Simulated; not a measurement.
Th₃Sb₄, one structure, two calculations

Cell: a structure deposited in the COD (the entry's cell lengths or inner coordinates differ somewhat from later room-temperature determinations), atoms as given.

```
Th Sb
1.0
    -4.68600    4.68600    4.68600
     4.68600   -4.68600    4.68600
     4.68600    4.68600   -4.68600
Th Sb
6 8
Direct
  0.25000 0.62500 0.37500
  0.37500 0.25000 0.62500
  0.75000 0.87500 0.12500
  0.12500 0.75000 0.87500
  0.62500 0.37500 0.25000
  0.87500 0.12500 0.75000
  0.16660 0.16660 0.16660
  0.83340 0.50000 0.00000
  0.50000 0.00000 0.33340
  0.00000 0.83340 0.50000
  0.33340 0.50000 0.00000
  0.66660 0.66660 0.66660
  0.00000 0.33340 0.50000
  0.50000 0.00000 0.83340
```

Atoms are numbered from 1 in the order listed; like atoms form one site, named after its first atom.

First run. Computed with an electronic-structure code: DFT, PBE, plane waves and PAW, scalar-relativistic, 420 eV cutoff, Γ-centred 4×4×4 k-points, Fermi–Dirac smearing 0.02 eV.

```json
{"site": "Th", "atom": "1", "V_zz (10²¹ V/m²)": "-2.76", "η": "0.00"}
{"site": "Sb", "atom": "7", "V_zz (10²¹ V/m²)": "-4.16", "η": "0.00"}
```

Second run. The same atoms and settings, except that the mesh is 5×5×5 and the Fermi–Dirac smearing is 0.05 eV.

Task: Given the first result, estimate the second.

Result: 

| site | atom | V_zz | η | change of V_zz |
| --- | --- | --- | --- | --- |
| Th | 1 | -2.81 | 0.00 | -0.05 |
| Sb | 7 | -4.16 | 0.00 | 0.00 |

The largest change of V_zz is on Th, from -2.76 to -2.81. In per cent, |V_zz| changes by +2 on Th, 0 on Sb (all sites that start above 2).

The largest force is 0.3 eV/Å, so the atoms aren't at the calculated equilibrium and relaxing them would move these values. Spin–orbit coupling is left out, which shifts gradients on Th by tens of per cent. With these PAW files V_zz is typically within 2 to 3 % of all-electron values, but misses above 10 % occur on Sb. Semilocal functionals make gaps too small and can close them, so the real compound need not be a metal.

Run times: of two timed runs behind this (inputs of 14 atoms), the shorter took 57 s of wall time and the longer 85 s, on one thread of Arm Neoverse V2. Launch command: `dft run input.yaml --threads 1 --pin off --max-ram 3072MiB --backend cpu --events-out ev --progress --plain --runs-dir out`. The hosts were shared, and the program was a development build.
